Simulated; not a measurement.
KZnPO4, one structure, two calculations

Cell: a Materials Project structure (computed, not necessarily an observed phase).

Space group Pna2_1 (No. 33); a = 8.5215, b = 8.9596, c = 5.2705 Å.

```
site  Wyckoff  site symmetry       x       y       z
   K       4a              1  0.9955  0.7652  0.5280
  Zn       4a              1  0.3071  0.0884  0.5189
   P       4a              1  0.7104  0.0737  0.5233
 O13       4a              1  0.2425  0.0646  0.8669
 O17       4a              1  0.5330  0.0839  0.5492
 O21       4a              1  0.7728  0.2131  0.3875
 O25       4a              1  0.7171  0.5588  0.2905
```

One atom of each set is listed.

First run. Level of theory: DFT, PBE, plane waves and PAW, scalar-relativistic, 420 eV cutoff, Γ-centred 3×3×5 k-points, Fermi–Dirac smearing 0.02 eV.

```csv
site,V_zz (10²¹ V/m²),η
K,-1.76,0.54
Zn,2.93,0.36
P,-0.20,0.71
O13,8.87,0.49
O17,10.59,0.06
O21,9.18,0.42
O25,8.71,0.56
```

Second run. The same atoms and settings, except that the functional is r2SCAN and the cutoff is 500 eV.

Task: What does the second run give?

Result: 

| site | V_zz | η | change of V_zz |
| --- | --- | --- | --- |
| K | -1.90 | 0.55 | -0.14 |
| Zn | 2.97 | 0.36 | +0.04 |
| P | -0.22 | 0.58 | -0.02 |
| O13 | 8.96 | 0.45 | +0.09 |
| O17 | 10.54 | 0.06 | -0.05 |
| O21 | 9.21 | 0.40 | +0.03 |
| O25 | 8.75 | 0.53 | +0.04 |

The largest change of V_zz is on K, from -1.76 to -1.90. The whole tensor moves most on O13, by 0.30 along its most changed direction. In per cent, |V_zz| changes by +8 on K, +1 on Zn, 0 to +1 on O (all sites that start above 0.5).

For the first run: At this cell the PBE pressure is 6 GPa, so with PBE the cell would grow if it were relaxed. The entry's cell may itself be off. The largest force is 0.8 eV/Å, so the atoms aren't at the calculated equilibrium and relaxing them would move these values.
For the second run: The largest force is 0.3 eV/Å, so the atoms aren't at the calculated equilibrium and relaxing them would move these values. With these PAW files V_zz is typically within 2 to 3 % of all-electron values, but misses above 10 % occur on Zn.

Timing: of two timed runs behind this (inputs of 28 atoms), the shorter needed 63 s of wall time and the longer 2 min, on one thread of Intel Xeon 6975P-C (Granite Rapids). Launch command: `dft run input.yaml --threads 1 --pin off --max-ram 2560MiB --backend cpu --events-out ev --progress --plain --runs-dir out`. The hosts were shared with other jobs. The program was a development build.
